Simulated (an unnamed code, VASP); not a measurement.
# Al3Cu2 in VASP and in the unnamed code

```xyz
5
Lattice="4.0084 0.0000 0.0000 -2.0042 3.4714 0.0000 0.0000 0.0000 4.8909" Properties=species:S:1:pos:R:3 pbc="T T T"
Cu    2.0042    1.1571    0.7849
Cu    0.0000    2.3143    4.1059
Al    2.0042    1.1571    3.1794
Al    0.0000    2.3143    1.7114
Al    0.0000    0.0000    0.0000
```

Change from the starting cell: volume scaled by 0.94.

Alike in both runs: task single point; functional PBE; k mesh 8 × 8 × 6; occupations fermi-dirac, width 0.05 eV; no spin polarisation.

|  | VASP | unnamed code |
| --- | --- | --- |
| version | VASP 6.6.1 | unnamed code |
| potentials or method | VASP PAW PBE potentials, release 64 (Cu, Al) | unnamed-code PAW |
| plane-wave cutoff (eV) | 520 | 420 |
| valence electrons in the cell | 31 | 47 |

|  | VASP | unnamed code | unnamed code less VASP |
| --- | --- | --- | --- |
| gap on the k mesh at the Fermi level (eV) | none | none | - |
| pressure (GPa) | 12.6 | 12.4 | -0.19 |
| largest component of the traceless stress (GPa) | 0.12 | 0.10 | -0.019 |
| rms of the force components (eV/Å) | 0.057 | 0.056 | -0.0016 |

Atom by atom the forces differ by 0.002 eV/Å (rms over components). A gap of «none» marks a metal or a gap that the smearing closes. With one functional, cell and mesh, what is left measures potentials, basis and numerics. The two sets of potentials don't hold the same shells in valence.

Run times:

|  | VASP | unnamed code |
| --- | --- | --- |
| wall time | not given | 2 s |
| run on | 1 core | 2 threads |
| processor | Intel Xeon 6975P-C (Granite Rapids) | Intel Xeon 6975P-C (Granite Rapids) |
| launch command | `mpirun -np 1 vasp_std > vasp.out` | `dft run input.yaml --threads 2 --pin off --max-ram 5120MiB --backend cpu --events-out ev --progress --plain --runs-dir out` |

Each run was timed once on a host shared with other jobs, which can slow it. A time includes anything else that the run computed. The unnamed code was a development build.
